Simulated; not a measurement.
BeTe

```
CELL_PARAMETERS angstrom
0.00000 2.83146 2.83146
2.83146 0.00000 2.83146
2.83146 2.83146 0.00000
ATOMIC_POSITIONS crystal
Be 0.00000 0.00000 0.00000
Te 0.25000 0.25000 0.25000
```

Atom numbers follow the list: Be1, Te2.

The conventional cell has a = 5.663 Å, b = 5.663 Å, c = 5.663 Å, α = 90.00°, β = 90.00°, γ = 90.00°. Be (atom 1) is surrounded by 4 Te at 2.45 Å. Te (atom 2) has 4 Be at 2.45 Å as nearest neighbours.

The cell is the one relaxed in the Materials Project (mp-252), not relaxed further here; entries there can be hypothetical.

Spin–orbit coupling is left out, though it moves levels of the heavy atoms by tenths of an eV or more.

Levels of theory: DFT, r2SCAN, all-electron LAPW, scalar-relativistic; DFT, r2SCAN, PAW with the program's default frozen-core files, scalar-relativistic.

For LAPW: a Γ-centred 8×8×8 k mesh, Fermi–Dirac smearing of 0.02 eV, basis error target 1 meV/atom, no spin polarisation. PAW takes a cutoff of 500 eV at this cell (files made with PBE, cores remade for this functional). The runs share mesh, smearing and spin set-up. Values come from LAPW unless marked.

```yaml
Bader_charges_from_the_PAW_run: Be1 +1.55, Te2 -1.55 e
Löwdin_charges_with_0.37_e_of_the_cell_spilling_out_of_the_atomic_basis_so_their_sizes_and_signs_hang_on_that_basis: Be1 1.30, Te2 -0.93 e
Volume_per_atom: 22.70 Å³
```

Q: Band gap: what does the calculation give?

A: 2.38 eV, indirect from Γ to X (-0.5, -0.5, 0).

Q: Give the computed value. Pressure at this cell.

A: -0.15 GPa.

Q: Give the computed value. Smallest direct gap on the path.

A: 4.04 eV.

Timing: of two timed runs behind this (inputs of 2 atoms), the shorter needed 12 s of wall time and the longer 27 s, on one thread (processor not recorded). The program was a development build.
